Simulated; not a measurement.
# Ag3SI (R3): reference runs

Reference runs on Ag3SI: the cell as given and a disturbed copy.

Everything below comes from runs of the program. Logs are shortened: lines on timing, memory, paths and dates and some standing lists are left out, and cuts for length are marked.

**1. Starting point**

It takes space group R3 (No. 146, trigonal). Conventional cell: a = 6.883 Å, b = 6.883 Å, c = 8.430 Å, α = 90.00°, β = 90.00°, γ = 120.00°. I (site symmetry 3) is surrounded by 6 Ag at 3.02 to 3.16 Å. Ag (site symmetry 1) has 2 S at 2.52 to 2.54 Å as nearest neighbours. Around S (site symmetry 3) lie 6 Ag at 2.52 to 2.54 Å.

**2. Single point, PBE**

Contents of input.yaml:

```yaml
crystal:
  lattice:
    - [3.4416866939, 1.9870587392, 2.8101254182]
    - [-3.4416866939, 1.9870587392, 2.8101254182]
    - [0.0, -3.9741174784, 2.8101254182]
  atoms:
    - { symbol: I, position: [0.5, 0.5, 0.5] }
    - { symbol: Ag, position: [0.8895, 0.0175, 0.53] }
    - { symbol: Ag, position: [0.0175, 0.53, 0.8895] }
    - { symbol: Ag, position: [0.53, 0.8895, 0.0175] }
    - { symbol: S, position: [0.0319, 0.0319, 0.0319] }
hamiltonian:
  xc: pbe
  pseudopotentials: { kind: paw }
kpoints:
  mp_grid: { grid: [6, 6, 6] }
scf:
  occupations: { method: fermi_dirac, width: 0.05 }
output:
  forces: true
  stress: true
  eigenvalues: true
  write_density: true
  write_potential: true
  elf: true
  volumetric_format: npy
```

Potentials or basis: built-in PAW.

Run with:

```bash
dft run input.yaml --threads 2 --pin off --max-ram 5120MiB --backend cpu --events-out ev --progress --plain --runs-dir out
```

What it wrote:

```text
Warning: RAYON_NUM_THREADS=2 ignored (pool sized by the plan → 2); use --threads N
Engine: dft, x86_64-unknown-linux-gnu
Pseudopotentials: kind: paw
Pseudopotential: I, paw, valence charge 17, recommended cutoff 420 eV (normal), I.paw
Pseudopotential: Ag, paw, valence charge 19, recommended cutoff 420 eV (normal), Ag.paw
Pseudopotential: S, paw, valence charge 6, recommended cutoff 420 eV (normal), S.paw
Functional definition: PBE
  parameter kappa = 0.804
  parameter beta = 0.06672455060314922
  exchange = pbe_x(kappa = kappa, mu = beta*pi^2/3)
  correlation = pbe_c(beta = beta)
Crystal: 5 atoms, lattice volume = 115.308 Å³
Basis set: ecut = 420 eV, 2301 PW (Γ), exchange–correlation on 72×72×72 points (8 copies of the dense FFT grid, shifted against one another)
Bands: 48, of which v1, the nominal top of the filled ones, is band 40 counted from 1 (39 counted from 0)
Symmetry: 3 space group operations
Space group: R3 (ITA 146), of the structure as read, at distance tolerance 4.9e-5 Å
k-points: 40 of 216 (time reversal used)
Non-local potential: I, projectors of the file, l = 0: 2, l = 1: 2, l = 2: 2, l = 3: 2
Non-local potential: Ag, projectors of the file, l = 0: 3, l = 1: 2, l = 2: 2, l = 3: 1
Non-local potential: S, projectors of the file, l = 0: 2, l = 1: 2, l = 2: 2
PAW form: soft (Blöchl's): semilocal exchange-correlation on the pseudo side does not see the compensation charge
PAW one-centre angular grid: I, 590 points (default); XC on 64 Gauss nodes
PAW one-centre angular grid: Ag, 590 points (default); XC on 64 Gauss nodes
PAW one-centre angular grid: S, 110 points (default); XC on 64 Gauss nodes
Initial density: superposition of atomic densities (neutral atoms: chi_scale 0, normalization atom), corrected by the library's trained network
Initial wavefunctions: pseudopotential atomic-orbital guess
Functional: x = pbe(κ = 0.804, μ = 0.2195149727645171), c = pbe(β = 0.06672455060314922)
SCF iter   1: F=—  HF=-31187.027377 eV  |F-HF|=—  |Δ(HF+E_count)|=         —  Δρ=1.44e-3  dr2=2.98e-3  ethr=1.77e-3  ⟨swp⟩=7.8  Hψ=7803  notcnv=0  defer=18
preconditioner: auto → Resta (q_TF=auto, 2.567 Å⁻¹)  ε∞=7.4  [insulator: Δε(μ)=0.628 eV  Ē_g=9.270 eV  σ=0.050 eV  W_gap=0.99  n_scr=26 (ndim 8)  ℏωp=23.5 eV  f_vac=0.040  D(μ)=0.00/eV (n_scr^D=0)  ε∞_Penn≈7.4]
SCF iter   2: F=—  HF=-31187.027604 eV  |F-HF|=—  |Δ(HF+E_count)|=   2.27e-4  Δρ=7.44e-4  dr2=6.63e-4  ethr=3.73e-6  ⟨swp⟩=2.5  Hψ=3705  notcnv=0  defer=45
SCF iter   3: F=—  HF=-31187.027684 eV  |F-HF|=—  |Δ(HF+E_count)|=   7.95e-5  Δρ=1.89e-4  dr2=4.44e-5  ethr=8.28e-7  ⟨swp⟩=2.0  Hψ=2678  notcnv=0  defer=45
SCF iter   4: F=—  HF=-31187.027757 eV  |F-HF|=—  |Δ(HF+E_count)|=   7.33e-5  Δρ=7.34e-5  dr2=6.97e-6  ethr=5.55e-8  ⟨swp⟩=2.0  Hψ=2735  notcnv=0  defer=45
SCF iter   5: F=—  HF=-31187.027757 eV  |F-HF|=—  |Δ(HF+E_count)|=   4.24e-7  Δρ=3.00e-5  dr2=9.31e-7  ethr=8.71e-9  ⟨swp⟩=2.2  Hψ=3182  notcnv=0  defer=45
SCF iter   6: F=—  HF=-31187.027757 eV  |F-HF|=—  |Δ(HF+E_count)|=   3.51e-7  Δρ=9.35e-6  dr2=1.30e-7  ethr=1.16e-9  ⟨swp⟩=2.0  Hψ=2703  notcnv=0  defer=45
SCF iter   7: F=-31187.027757 eV  HF=-31187.027757 eV  |F-HF|=1.30e-8  |Δ(HF+E_count)|=   1.09e-7  Δρ=2.71e-6  dr2=1.17e-8  ethr=1.25e-10  ⟨swp⟩=14.0  Hψ=12612  notcnv=0
SCF 1 converged in 7 iterations: F = -31187.027757 eV  dr2 = 1.17e-8
SCF converged after 7 iterations
Free energy (F): -31187.027757 eV
Harris-Foulkes:  -31187.027757 eV  (|F-HF|=1.30e-8)
Internal energy: -31187.027689 eV  (E = F + TS)
E sigma→0 (E₀):  -31187.027723 eV
Entropy (-TS):   -0.000068 eV (-0.014 meV/atom)
Fermi energy:    10.698151 eV
--- Per-component energies (eV) ---
  E_band       = -1324.585355
  E_kinetic    = 1880.089243
  E_local      = -10652.461409  (includes V_loc(G=0)·N_el)
  E_nonlocal   = 183.033395
  E_hartree    = 4922.590762
  E_xc         = -777.535457
  E_vxc        = -917.672359  (∫ρ·V_xc dr)
  E_paw        = -17127.181132  (= ΣΔE_a)
  E_vpaw       = -1662.759881  (= ΣTr[D̂ρ^β])
  E_aug_tail   = 0.000940  (compensation charges beyond the density's cutoff)
  E_ewald      = -9615.564032
  E_smearing   = -0.000068  (= −TS)
  E_closure    = -0.000000  (closes the sum)
  Σ components = -31187.027757   (vs F -31187.027757, Δ=0.00e0)
--- Forces (eV/Å), atoms counted from 1 ---
  atom   1  I     -0.00000000     0.00000000    -0.18376436
  atom   2  Ag    -0.05983365     0.05843438    -0.06208278
  atom   3  Ag     0.08052248     0.02260027    -0.06208278
  atom   4  Ag    -0.02068883    -0.08103465    -0.06208278
  atom   5  S      0.00000000    -0.00000000     0.37001695
  max |Σ_I F_I| component: 4.26e-6 eV/Å
--- Stress (GPa, compression-positive) ---
        2.572105       0.000000      -0.000000
       -0.000000       2.572105       0.000000
       -0.000000       0.000000       3.012975
  P = ⅓ Tr σ = 2.7191 GPa (27.191 kbar)
--- Band table (eV; the first three rows and the last of 40) ---
  k-point 0: bands = ["-80.4786", "-80.4748", "-80.4748", "-44.0248", "-44.0146", "-44.0146", "-43.9755", "-43.9755", "-43.9718", "-43.9662", "-43.9662", "-43.9608", "-34.3832", "-34.3832", "-34.3794", "-34.3794", "-34.3790", "-2.7615", "-1.9758", "5.7694", "5.7694", "5.8138", "6.2645", "6.3188", "6.3188", "6.6199", "6.6199", "6.6659", "7.0866", "7.0866", "7.2508", "7.5040", "7.5040", "7.6260", "7.9309", "7.9309", "8.0968", "9.7358", "9.8537", "9.8537", "10.9308", "12.5935", "12.5935", "17.5342", "17.7736", "17.7736", "18.2628", "18.2628"]
  k-point 1: bands = ["-80.4785", "-80.4751", "-80.4746", "-44.0261", "-44.0163", "-44.0108", "-43.9779", "-43.9746", "-43.9725", "-43.9660", "-43.9653", "-43.9605", "-34.3832", "-34.3832", "-34.3794", "-34.3794", "-34.3790", "-2.6949", "-1.9871", "5.4226", "5.7250", "6.0030", "6.1286", "6.2282", "6.3879", "6.5105", "6.6200", "6.7196", "6.9517", "7.1213", "7.2832", "7.4307", "7.5212", "7.5757", "7.9437", "8.0991", "8.2752", "9.3937", "9.7318", "9.8705", "11.6545", "12.7136", "13.2081", "16.5864", "17.1455", "17.3576", "17.8461", "18.3562"]
  k-point 2: bands = ["-80.4782", "-80.4755", "-80.4745", "-44.0280", "-44.0166", "-44.0065", "-43.9813", "-43.9745", "-43.9733", "-43.9658", "-43.9645", "-43.9596", "-34.3832", "-34.3832", "-34.3794", "-34.3794", "-34.3790", "-2.5357", "-2.0335", "5.0705", "5.6019", "5.8340", "5.9904", "6.0797", "6.2933", "6.5006", "6.7197", "6.8715", "6.9089", "7.1304", "7.2364", "7.3956", "7.5112", "7.5993", "7.9230", "8.3223", "8.6387", "9.1204", "9.5270", "9.8146", "12.8226", "13.1260", "14.2901", "15.2728", "16.5773", "16.7218", "17.3245", "17.6226"]
  k-point 39: bands = ["-80.4767", "-80.4758", "-80.4758", "-44.0373", "-44.0023", "-44.0023", "-43.9901", "-43.9792", "-43.9792", "-43.9603", "-43.9603", "-43.9595", "-34.3832", "-34.3832", "-34.3794", "-34.3794", "-34.3791", "-2.0703", "-1.9705", "4.7143", "4.8459", "4.8459", "6.4016", "6.4016", "6.4749", "6.8465", "6.8465", "6.9386", "7.0854", "7.0854", "7.1870", "7.2984", "7.2984", "7.4607", "7.6058", "7.6058", "7.7659", "8.9841", "9.0574", "9.0574", "14.5198", "15.0277", "15.0277", "16.8551", "16.8551", "16.9525", "17.7305", "20.1516"]
```

v_z.tsv:

```text
# z_ang	v_es[eV]	v_tot[eV]
# format = dft-planar-average/11
# xc	pbe
# density_cutoff_ev	1680
# datasets	I=:simpson_from_first_knot:soft	Ag=:simpson_from_first_knot:soft	S=:simpson_from_first_knot:soft
# lattice	3.441686694	1.987058739	2.810125418
# lattice	-3.441686694	1.987058739	2.810125418
# lattice	0.000000000	-3.974117478	2.810125418
# sites	5
# site	53	0.000000000	0.000000000	4.215188127
# site	47	3.001150797	-0.304019987	4.038150226
# site	47	-1.763864431	-2.447062837	4.038150226
# site	47	-1.237286366	2.751082824	4.038150226
# site	16	0.000000000	0.000000000	0.268929003
0.000000	2.371889e0	-1.009175e1
0.135202	3.027612e0	-9.168915e0
0.270404	4.042448e0	-7.653916e0
0.405607	5.318910e0	-5.714064e0
0.540809	6.784584e0	-3.522645e0
0.676011	8.445510e0	-1.166973e0
[... 28 lines left out ...]
4.596876	2.620978e0	-9.702043e0
4.732078	2.195226e0	-1.029552e1
```

It took 15 s on 2 threads of Intel Xeon at 2.70GHz, shared host; peak memory 0.5 GiB.

Results:

* Free energy: -31187.0278 eV
* Pressure: 2.7 GPa
* Largest force: 0.370 eV/Å
* Band gap on the k mesh: 0.63 eV, indirect (least direct gap 1.08 eV)

Forces on the atoms (eV/Å):
```
I    0.000  0.000 -0.184
Ag  -0.060  0.058 -0.062
Ag   0.081  0.023 -0.062
Ag  -0.021 -0.081 -0.062
S    0.000  0.000  0.370
```

Stress tensor (GPa, compression positive):
```
2.57 0.00 0.00
0.00 2.57 0.00
0.00 0.00 3.01
```

Levels at points of the mesh, in eV from the valence-band top:
| k point | band 38 | band 39 | band 40 | band 41 | band 42 | band 43 |
| --- | --- | --- | --- | --- | --- | --- |
| (0.00, 0.00, 0.00) | -0.57 | -0.45 | -0.45 | 0.63 | 2.29 | 2.29 |
| (0.00, 0.00, -0.50) | -1.28 | -0.96 | -0.56 | 3.16 | 3.55 | 3.80 |
| (0.00, -0.50, -0.50) | -0.72 | -0.36 | -0.05 | 1.85 | 2.26 | 4.72 |
| (-0.50, -0.50, -0.50) | -1.32 | -1.25 | -1.25 | 4.21 | 4.72 | 4.72 |

Caveat: spin-orbit coupling is left out, which moves the levels of the heavy elements. A k mesh can miss the band edges.

**3. Single point, PBE (atoms moved at random, drawn with an rms of 0.05 Å)**

Contents of input.yaml:

```yaml
crystal:
  lattice:
    - [3.4416866939, 1.9870587392, 2.8101254182]
    - [-3.4416866939, 1.9870587392, 2.8101254182]
    - [0.0, -3.9741174784, 2.8101254182]
  atoms:
    - { symbol: I, position: [0.507019, 0.500517, 0.494999] }
    - { symbol: Ag, position: [0.879612, 0.008563, 0.533737] }
    - { symbol: Ag, position: [0.018056, 0.531831, 0.888474] }
    - { symbol: Ag, position: [0.531486, 0.882878, 0.009648] }
    - { symbol: S, position: [0.040868, 0.033256, 0.032817] }
hamiltonian:
  xc: pbe
  pseudopotentials: { kind: paw }
kpoints:
  mp_grid: { grid: [6, 6, 6] }
scf:
  occupations: { method: fermi_dirac, width: 0.05 }
output:
  forces: true
  stress: true
  eigenvalues: true
```

Potentials or basis: built-in PAW.

Run with:

```bash
dft run input.yaml --threads 2 --pin off --max-ram 5120MiB --backend cpu --events-out ev --progress --plain --runs-dir out
```

What it wrote:

```text
Warning: RAYON_NUM_THREADS=2 ignored (pool sized by the plan → 2); use --threads N
[... 10 set-up lines as earlier in the session ...]
Crystal: 5 atoms, lattice volume = 115.308 Å³
Basis set: ecut = 420 eV, 2301 PW (Γ), exchange–correlation on 72×72×72 points (8 copies of the dense FFT grid, shifted against one another)
Bands: 48, of which v1, the nominal top of the filled ones, is band 40 counted from 1 (39 counted from 0)
Symmetry: 1 space group operations
Space group: P1 (ITA 1), of the structure as read, at distance tolerance 4.9e-5 Å
k-points: 112 of 216 (time reversal used)
[... 10 set-up lines as earlier in the session ...]
SCF iter   1: F=—  HF=-31187.026669 eV  |F-HF|=—  |Δ(HF+E_count)|=         —  Δρ=1.40e-3  dr2=2.75e-3  ethr=1.77e-3  ⟨swp⟩=7.8  Hψ=21679  notcnv=0  defer=49
preconditioner: auto → Resta (q_TF=auto, 2.567 Å⁻¹)  ε∞=7.4  [insulator: Δε(μ)=0.598 eV  Ē_g=9.280 eV  σ=0.050 eV  W_gap=0.99  n_scr=26 (ndim 8)  ℏωp=23.5 eV  f_vac=0.045  D(μ)=0.00/eV (n_scr^D=0)  ε∞_Penn≈7.4]
SCF iter   2: F=—  HF=-31187.026956 eV  |F-HF|=—  |Δ(HF+E_count)|=   2.87e-4  Δρ=7.42e-4  dr2=6.46e-4  ethr=3.44e-6  ⟨swp⟩=2.5  Hψ=10317  notcnv=0  defer=136
SCF iter   3: F=—  HF=-31187.027060 eV  |F-HF|=—  |Δ(HF+E_count)|=   1.04e-4  Δρ=2.04e-4  dr2=4.97e-5  ethr=8.07e-7  ⟨swp⟩=2.1  Hψ=7589  notcnv=0  defer=41
automatic band count: iteration 3 solves 47 bands in place of 48: the levels show a gap, and the empty bands left out lie too high to hold charge; the band table lists the bands solved (type scf.n_extra_bands for more)
SCF iter   4: F=—  HF=-31187.027062 eV  |F-HF|=—  |Δ(HF+E_count)|=   2.55e-6  Δρ=8.45e-5  dr2=1.00e-5  ethr=6.21e-8  ⟨swp⟩=2.0  Hψ=9238  notcnv=0  defer=41
SCF iter   5: F=—  HF=-31187.027062 eV  |F-HF|=—  |Δ(HF+E_count)|=   3.25e-7  Δρ=3.05e-5  dr2=1.09e-6  ethr=1.25e-8  ⟨swp⟩=2.0  Hψ=8341  notcnv=0  defer=41
SCF iter   6: F=—  HF=-31187.027062 eV  |F-HF|=—  |Δ(HF+E_count)|=   5.38e-7  Δρ=9.19e-6  dr2=1.34e-7  ethr=1.36e-9  ⟨swp⟩=2.0  Hψ=7576  notcnv=0  defer=41
SCF iter   7: F=-31187.027062 eV  HF=-31187.027062 eV  |F-HF|=1.21e-8  |Δ(HF+E_count)|=   1.20e-7  Δρ=2.97e-6  dr2=1.41e-8  ethr=1.25e-10  ⟨swp⟩=8.6  Hψ=20586  notcnv=0
SCF 1 converged in 7 iterations: F = -31187.027062 eV  dr2 = 1.41e-8
SCF converged after 7 iterations
Free energy (F): -31187.027062 eV
Harris-Foulkes:  -31187.027062 eV  (|F-HF|=1.21e-8)
Internal energy: -31187.026985 eV  (E = F + TS)
E sigma→0 (E₀):  -31187.027024 eV
Entropy (-TS):   -0.000077 eV (-0.015 meV/atom)
Fermi energy:    10.676065 eV
--- Per-component energies (eV) ---
  E_band       = -1325.445497
  E_kinetic    = 1879.906614
  E_local      = -10714.331170  (includes V_loc(G=0)·N_el)
  E_nonlocal   = 182.966383
  E_hartree    = 4953.153767
  E_xc         = -777.529102
  E_vxc        = -917.668697  (∫ρ·V_xc dr)
  E_paw        = -17127.099121  (= ΣΔE_a)
  E_vpaw       = -1662.632042  (= ΣTr[D̂ρ^β])
  E_aug_tail   = 0.000946  (compensation charges beyond the density's cutoff)
  E_ewald      = -9584.095302
  E_smearing   = -0.000077  (= −TS)
  E_closure    = 0.000000  (closes the sum)
  Σ components = -31187.027062   (vs F -31187.027062, Δ=0.00e0)
--- Forces (eV/Å), atoms counted from 1 ---
  atom   1  I      0.01234434    -0.04722512    -0.24703918
  atom   2  Ag    -0.03959923     0.21867225    -0.04615590
  atom   3  Ag     0.15715749    -0.01465594    -0.07466954
  atom   4  Ag     0.02923237    -0.05414863     0.05186765
  atom   5  S     -0.15913786    -0.10265201     0.31599877
  max |Σ_I F_I| component: 9.44e-6 eV/Å
--- Stress (GPa, compression-positive) ---
        2.641685      -0.035214       0.073975
       -0.035214       2.327512       0.039134
        0.073975       0.039134       2.959897
  P = ⅓ Tr σ = 2.6430 GPa (26.430 kbar)
--- Band table (eV; the first three rows and the last of 112) ---
  k-point 0: bands = ["-80.4941", "-80.4796", "-80.4767", "-44.0377", "-44.0193", "-44.0119", "-43.9911", "-43.9880", "-43.9770", "-43.9732", "-43.9711", "-43.9641", "-34.4388", "-34.4385", "-34.4343", "-34.4299", "-34.4293", "-2.7100", "-1.9879", "5.7473", "5.7763", "5.7914", "6.1754", "6.2244", "6.2945", "6.5976", "6.6039", "6.6330", "7.0759", "7.1402", "7.2514", "7.4890", "7.5199", "7.6396", "7.9651", "7.9788", "8.0889", "9.8303", "9.8924", "9.9201", "10.9015", "12.5463", "12.6599", "17.3810", "17.6824", "17.7033", "18.2243"]
  k-point 1: bands = ["-80.4941", "-80.4797", "-80.4767", "-44.0383", "-44.0188", "-44.0107", "-43.9926", "-43.9883", "-43.9767", "-43.9729", "-43.9710", "-43.9641", "-34.4388", "-34.4385", "-34.4343", "-34.4299", "-34.4293", "-2.6442", "-2.0035", "5.4664", "5.7340", "5.9445", "6.0744", "6.1979", "6.3069", "6.4996", "6.5747", "6.6941", "6.9372", "7.1677", "7.2882", "7.4425", "7.5317", "7.5826", "7.9550", "8.0819", "8.3147", "9.4410", "9.7938", "9.9173", "11.5860", "12.6788", "13.2746", "16.5478", "17.0803", "17.3427", "17.8142"]
  k-point 2: bands = ["-80.4940", "-80.4797", "-80.4767", "-44.0395", "-44.0180", "-44.0075", "-43.9961", "-43.9885", "-43.9767", "-43.9722", "-43.9709", "-43.9640", "-34.4388", "-34.4385", "-34.4343", "-34.4299", "-34.4293", "-2.4812", "-2.0642", "5.1894", "5.6160", "5.7890", "5.9477", "6.0618", "6.2484", "6.4597", "6.7032", "6.8304", "6.8816", "7.1730", "7.2435", "7.3952", "7.5196", "7.6006", "7.8859", "8.3302", "8.6519", "9.1259", "9.5570", "9.8348", "12.7407", "13.1138", "14.3036", "15.2330", "16.5597", "16.7389", "17.3735"]
  k-point 111: bands = ["-80.4938", "-80.4793", "-80.4773", "-44.0449", "-44.0090", "-44.0033", "-44.0012", "-43.9921", "-43.9832", "-43.9706", "-43.9677", "-43.9616", "-34.4388", "-34.4385", "-34.4343", "-34.4299", "-34.4293", "-2.0275", "-2.0038", "4.7821", "4.9079", "4.9946", "6.3086", "6.3361", "6.3875", "6.8028", "6.8776", "6.9515", "7.0836", "7.1079", "7.1618", "7.2761", "7.2808", "7.4707", "7.5949", "7.6398", "7.7742", "8.8842", "9.0016", "9.0232", "14.4400", "15.0004", "15.0213", "16.8360", "16.9311", "17.0441", "17.7962"]
```

Run time: 35 s. Hardware: 2 threads of Intel Xeon at 2.70GHz, shared host; peak memory 0.69 GiB.

Results:

- Free energy: -31187.0271 eV
- Pressure: 2.6 GPa
- Largest force: 0.368 eV/Å
- Band gap on the k mesh: 0.60 eV, indirect (least direct gap 0.98 eV)

Forces on the atoms (eV/Å):
```
I    0.012 -0.047 -0.247
Ag  -0.040  0.219 -0.046
Ag   0.157 -0.015 -0.075
Ag   0.029 -0.054  0.052
S   -0.159 -0.103  0.316
```

Stress tensor (GPa, compression positive):
```
 2.64 -0.04  0.07
-0.04  2.33  0.04
 0.07  0.04  2.96
```

Caveat: spin-orbit coupling is left out, which moves the levels of the heavy elements. A k mesh can miss the band edges.
